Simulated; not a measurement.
This session for cell relaxations under several functionals of La2O3, space group P-62m with the program, Python API holds a mistake.

The cells in order, each with its output:

**Cell 1**
```python
import dft as az
import numpy as np
from pymatgen.core import Lattice, Structure
from pymatgen.io.ase import AseAtomsAdaptor

def edges_and_angles(cell):
    cell = np.asarray(cell)
    a, b, c = np.linalg.norm(cell, axis=1)
    cosines = cell[1] @ cell[2] / (b * c), cell[0] @ cell[2] / (a * c), cell[0] @ cell[1] / (a * b)
    return (a, b, c, *np.degrees(np.arccos(cosines)))
```

**Cell 2**
```python
pmg_structure = Structure(
    Lattice([(6.26678, 0.0, 0.0), (-3.13339, 5.427191, 0.0), (0.0, 0.0, 3.299766)]),
    ["La", "La", "O", "O", "O"],
    [
        (1 / 3, 2 / 3, 0.5),
        (2 / 3, 1 / 3, 0.5),
        (0.491986, 0.491986, 0.0),
        (0.0, 0.508014, 0.0),
        (0.508014, 0.0, 0.0),
    ],
)
cell = az.Crystal.from_ase(AseAtomsAdaptor.get_atoms(pmg_structure))
```

**Cell 3**
```python
[site.symbol for site in cell.resolved().sites]
```
Output:
```text
['La', 'La', 'O', 'O', 'O']
```

**Cell 4**
```python
calc = (
    cell.calculation()
    .basis(650)
    .kpoints(6, 6, 6)
    .occupations("Fixed")
    .relax(cell=True, force_tolerance=0.001, max_steps=2)
)
```

**Cell 5**
```python
levels = [("blyp", "d3bj"), ("pbesol", "d3bj"), ("pbesol", "none")]
print("level            a       b       c    alpha   beta  gamma  V/atom  steps")
for name, dispersion in levels:
    seen = []
    run = calc.functional(name, dispersion=dispersion).session().plan()
    done = run.execute(on_event=lambda e: seen.append(e) if e["event"] == "relax_step" else None)
    cell = done.lattice.cell_ang
    label = name if dispersion == "none" else f"{name}+{dispersion}"
    print("{:13s} {:7.4f} {:7.4f} {:7.4f} {:6.2f} {:6.2f} {:6.2f}".format(label, *edges_and_angles(cell)), f"{abs(np.linalg.det(cell)) / len(done.lattice.sites):7.3f} {len(seen):5d}")
```
Output:
```text
level            a       b       c    alpha   beta  gamma  V/atom  steps
Traceback (most recent call last):
  File "<cell 5>", line 6, in <module>
    done = run.execute(on_event=lambda e: seen.append(e) if e["event"] == "relax_step" else None)
dft.NonConvergedError: variable-cell relaxation did not converge after 2 steps: max|allowed force component| = 3.21e-2 eV/Å (threshold 1.0e-3), largest principal stress residual = 2.36e0 GPa on the free part of the cell (threshold 5.0e-2). Raise `relax.max_steps` over both its present limit and 2, loosen the thresholds, or start from a cell closer to the target (`relax.cell.p_target` or `relax.cell.sigma_target`). Where this run's directory can be resumed (`checkpoint.write`), a resume goes on for up to `relax.max_steps` more
The last result that the run could keep is in <dir> where next_state_free_energy_ev on a file's second line is a number, the run has left its state, where lower_state_in_no_save there is true it has gone on to a lower one that no save has, where lower_state_not_kept there is true it has shown a lower one that it does not keep, where withdrawn there is true it has taken that telling back, where relaxation_convergence_pending there is true the relaxation had not been seen to end on it, where checkpoint_pending there is true a resume need not go on from it, and where ended_on there is non_converged, with further_exchange_loops ahead (goes_on_to, as later_telling there has it, where it stands), the run gives no result, that one neither; one whose goes_on_to is unconverged_end is of a structure not shown to be relaxed.
```

Why does it end like this?

The fault: too few steps. Mended:

```diff
--- before
+++ after
@@
     .occupations("Fixed")
-    .relax(cell=True, force_tolerance=0.001, max_steps=2)
+    .relax(cell=True, force_tolerance=0.01, max_steps=30)
 )
```

The cells in order, each with its output:

(earlier cells as before)

**Cell 4**
```python
calc = (
    cell.calculation()
    .basis(650)
    .kpoints(6, 6, 6)
    .occupations("Fixed")
    .relax(cell=True, force_tolerance=0.01, max_steps=30)
)
```

**Cell 5**
```python
levels = [("blyp", "d3bj"), ("pbesol", "d3bj"), ("pbesol", "none")]
print("level            a       b       c    alpha   beta  gamma  V/atom  steps")
for name, dispersion in levels:
    seen = []
    run = calc.functional(name, dispersion=dispersion).session().plan()
    done = run.execute(on_event=lambda e: seen.append(e) if e["event"] == "relax_step" else None)
    cell = done.lattice.cell_ang
    label = name if dispersion == "none" else f"{name}+{dispersion}"
    print("{:13s} {:7.4f} {:7.4f} {:7.4f} {:6.2f} {:6.2f} {:6.2f}".format(label, *edges_and_angles(cell)), f"{abs(np.linalg.det(cell)) / len(done.lattice.sites):7.3f} {len(seen):5d}")
```
Output:
```text
level            a       b       c    alpha   beta  gamma  V/atom  steps
blyp+d3bj      6.3455  6.3455  3.3079  90.00  90.00 120.00  23.070     6
pbesol+d3bj    6.2567  6.2567  3.2446  90.00  90.00 120.00  21.999     6
pbesol         6.3030  6.3030  3.2519  90.00  90.00 120.00  22.376     6
```

The cell relaxed to the group P6/mmm; tensors and edges are in the axes of the typed cell. This cell is a computed structure, which may not be the phase found in nature. Wall time of the script: 4.2 min on 1 thread of Arm Neoverse V1, with other jobs on the host, peak memory 0.62 GiB.
